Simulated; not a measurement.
Runs of the program on Cu3N. The structure is cubic, space group Pm-3m (No. 221). The conventional cell has a = 3.807 Å, b = 3.807 Å, c = 3.807 Å, α = 90.00°, β = 90.00°, γ = 90.00°. Cu (site symmetry 4/mmm) is surrounded by 2 N at 1.90 Å. N (site symmetry m-3m) has 6 Cu at 1.90 Å as nearest neighbours.

```tsv
task	level	cell	k mesh	cutoff (eV)	smearing	points for each segment of the path	gap on the mesh (eV)	pressure (GPa)	relaxed volume (Å³/atom)
relaxation of cell and atoms	revPBE	relaxed	7 × 7 × 7	420	fermi-dirac 0.05 eV	-	1.04	0.0	(c)
band structure	r2SCAN	as given	7 × 7 × 7	500	fermi-dirac 0.05 eV	14	-	-2.0	-
phonons	PBEsol	as given	5 × 5 × 5	420	fixed	-	1.37	-	-
relaxation of cell and atoms	BLYP	relaxed	7 × 7 × 7	420	fermi-dirac 0.05 eV	-	1.14	0.0	14.73
band structure	BLYP	as given	7 × 7 × 7	420	fermi-dirac 0.05 eV	14	-	(a)	-
relaxation of cell and atoms	BLYP+D3(BJ)	relaxed	7 × 7 × 7	420	fermi-dirac 0.05 eV	-	(b)	0.0	13.57
phonons	LDA	as given	5 × 5 × 5	420	fixed	-	1.43	-	-
Born charges and dielectric tensor	LDA	as given	7 × 7 × 7	420	fixed	-	0.99	-	-
```

Alike in all rows: potentials or basis built-in PAW; no spin polarisation.

Question: Fill in the values left out.

Answer: (a) 7.7; (b) 1.11; (c) 14.35.

Caveats: the PAW data sets come from PBE, with cores solved anew for the run's functional, which leaves a small shift of forces and pressure; odd divisions of the mesh miss points on the zone boundary, where band edges often lie, so the gap on the mesh can be too wide (some runs); the plane-wave basis is chosen anew once the cell has moved, so the energies of steps on either side of that aren't comparable (some runs).

A k mesh can miss the band edges.

Runs at the PBE level aren't shown here.

Timing: 8 timed runs behind this took 7 to 88 s of wall time each (median 18 s), on 2 threads of Intel Xeon at 2.5 GHz (Skylake/Cascade Lake). Among them: BLYP band structure (4 atoms), 7 s; BLYP+D3(BJ) cell relaxation (4 atoms), 10 s; r2SCAN band structure (4 atoms), 15 s; BLYP cell relaxation (4 atoms), 19 s; LDA phonon run, 79 s; PBEsol phonon run, 88 s. The times give a sense of scale, and aren't a controlled comparison. The hosts were shared with other jobs. The program was a development build.
